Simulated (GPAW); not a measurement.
Crystal: PtSe2 (Sudovikovite).

```
CELL_PARAMETERS angstrom
3.72400 0.00000 0.00000
-1.86200 3.22508 0.00000
0.00000 0.00000 5.06200
ATOMIC_POSITIONS crystal
Pt 0.00000 0.00000 0.00000
Se 0.66667 0.33333 0.75000
Se 0.33333 0.66667 0.25000
```

```yaml
Program: GPAW 26.7.0
Task: relaxation of cell and atoms
Functional: BLYP
Dispersion: D4
Potentials_or_basis: PAW data sets generated in the run's folder for this functional
Cutoff: 600 eV
Basis: pw
k_mesh: 6 × 6 × 4
Occupations: fermi-dirac, width 0.05 eV
Spin: no spin polarisation
```

At the start: pressure 6.8 GPa; volume 20.27 Å³/atom.

Q: Where does the relaxation end?

A: Over 29 steps the energy falls by 38.2 meV/atom and the volume is 20.32 Å³/atom (+0.3 %); space group P-3m1 (No. 164, to 0.05 Å).

Step by step:
| step | energy change (eV) | largest force (eV/Å) | pressure (GPa) | volume (Å³) |
| --- | --- | --- | --- | --- |
| 1 | 0.0000 | 1.0675 | 6.80 | 60.80 |
| 2 | -0.0399 | 0.8245 | 4.89 | 61.32 |
| 3 | -0.0837 | 0.4259 | 1.81 | 62.24 |
| 4 | -0.0959 | 0.0090 | -1.42 | 63.29 |
| 5 | -0.0962 | 0.0039 | -1.37 | 63.26 |
| 6 | -0.0968 | 0.0059 | -1.28 | 63.21 |
| 7 | -0.0976 | 0.0197 | -1.14 | 63.12 |
| 8 | -0.0985 | 0.0368 | -0.97 | 63.01 |
| 9 | -0.0994 | 0.0555 | -0.78 | 62.89 |
| 10 | -0.1004 | 0.0745 | -0.57 | 62.75 |
| 11 | -0.1014 | 0.0916 | -0.37 | 62.60 |
| 12 | -0.1024 | 0.1061 | -0.17 | 62.44 |
| 13 | -0.1036 | 0.1142 | 0.00 | 62.27 |
| 14 | -0.1051 | 0.1125 | 0.11 | 62.10 |
| 15 | -0.1069 | 0.0975 | 0.15 | 61.94 |
| 16 | -0.1089 | 0.0674 | 0.09 | 61.80 |
| 17 | -0.1109 | 0.0241 | -0.05 | 61.67 |
| 18 | -0.1125 | 0.0234 | -0.22 | 61.54 |
| 19 | -0.1136 | 0.0567 | -0.28 | 61.35 |
| 20 | -0.1143 | 0.0615 | -0.16 | 61.10 |
| 21 | -0.1142 | 0.0333 | 0.15 | 60.81 |
| 22 | -0.1142 | 0.0325 | 0.15 | 60.82 |
| 23 | -0.1142 | 0.0307 | 0.14 | 60.82 |
| 24 | -0.1143 | 0.0281 | 0.13 | 60.84 |
| 25 | -0.1143 | 0.0247 | 0.12 | 60.86 |
| 26 | -0.1144 | 0.0205 | 0.11 | 60.88 |
| 27 | -0.1144 | 0.0161 | 0.09 | 60.91 |
| 28 | -0.1144 | 0.0115 | 0.07 | 60.93 |
| 29 | -0.1145 | 0.0064 | 0.05 | 60.97 |

Final structure:
```cif
data_structure
_symmetry_space_group_name_H-M 'P 1'
_symmetry_Int_Tables_number 1
_cell_length_a 3.7945
_cell_length_b 3.7945
_cell_length_c 4.8895
_cell_angle_alpha 89.998
_cell_angle_beta 90.002
_cell_angle_gamma 120.001
_cell_volume 60.97
loop_
_atom_site_label
_atom_site_type_symbol
_atom_site_fract_x
_atom_site_fract_y
_atom_site_fract_z
_atom_site_occupancy
Pt1 Pt 0.00000 0.00000 0.00000 1
Se1 Se 0.66665 0.33335 0.73246 1
Se2 Se 0.33335 0.66665 0.26754 1
```

Caveat: the real-space grid changes only in steps as the cell moves; pairwise dispersion overbinds metals, which lowers pressure and volume.

Timing: the BLYP+D4 cell relaxation behind this (3 atoms in its input) took 16 min (wall time) on one thread of Arm Neoverse V1. The host was shared with other jobs, which can slow a run.
